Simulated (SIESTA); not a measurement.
Runs of SIESTA 5.4.2 on Mg2Ge. It takes space group Fm-3m (No. 225, cubic). Conventional cell: a = 6.378 Å, b = 6.378 Å, c = 6.378 Å, α = 90.00°, β = 90.00°, γ = 90.00°. Ge (site symmetry m-3m) is surrounded by 8 Mg at 2.76 Å. Mg (site symmetry -43m) is surrounded by 4 Ge at 2.76 Å. 

| task | level | potentials or basis | broadening (eV) | window to (eV) | optical mesh offset | gap on the mesh (eV) | pressure (GPa) |
| --- | --- | --- | --- | --- | --- | --- | --- |
| optical spectrum | PBE | PseudoDojo 0.4 standard (PBE files), DZP (energy shift 0.003 Ry; two zetas on semicore shells) | 0.3 eV | 40 eV | true | 0.20 | 1.9 |
| band structure | PBEsol | PseudoDojo 0.4 standard (PBEsol files), DZP (energy shift 0.003 Ry; two zetas on semicore shells) | - | - | - | 0.16 | 0.5 |
| band structure | PBE | PseudoDojo 0.4 standard (PBE files), DZP (energy shift 0.003 Ry; two zetas on semicore shells) | - | - | - | 0.20 | 1.9 |
| band structure | LDA | PseudoDojo 0.4 standard (LDA files), DZP (energy shift 0.003 Ry; two zetas on semicore shells) | - | - | - | 0.23 | (a) |

Alike in all rows: no spin polarisation; cell as given; k mesh 7 × 7 × 7; smearing fermi-dirac 0.05 eV; grid cutoff 800 Ry; energy shift 0.003 Ry.

Problem. Estimate the missing entries.

Solution. (a) -1.3.

Caveats: the basis of atomic orbitals isn't converged, which shifts pressures, moduli and gaps; the mesh misses the band edges, which the band path finds closer together (some runs); the basis holds too few empty states to meet the f-sum rule, so the spectrum is short of weight at high energy (some runs); spectra need much finer meshes, so this one isn't converged (some runs); independent-particle spectra lack excitons (some runs); an odd mesh through Γ misses points on the zone boundary, where band edges often lie (some runs).

A k mesh can miss the band edges, and the runs leave out spin-orbit coupling on Ge.

Time and hardware: 4 timed runs behind this (inputs of 3 atoms) took 41 to 53 s of wall time each, on one thread of Arm Neoverse V1. Among them: LDA band structure, 41 s; PBE band structure, 41 s; PBEsol band structure, 44 s. Launch command of the longest: `siesta Mg2Ge.fdf > Mg2Ge.out 2>&1`. This isn't a like-for-like benchmark. The hosts were shared with other jobs.
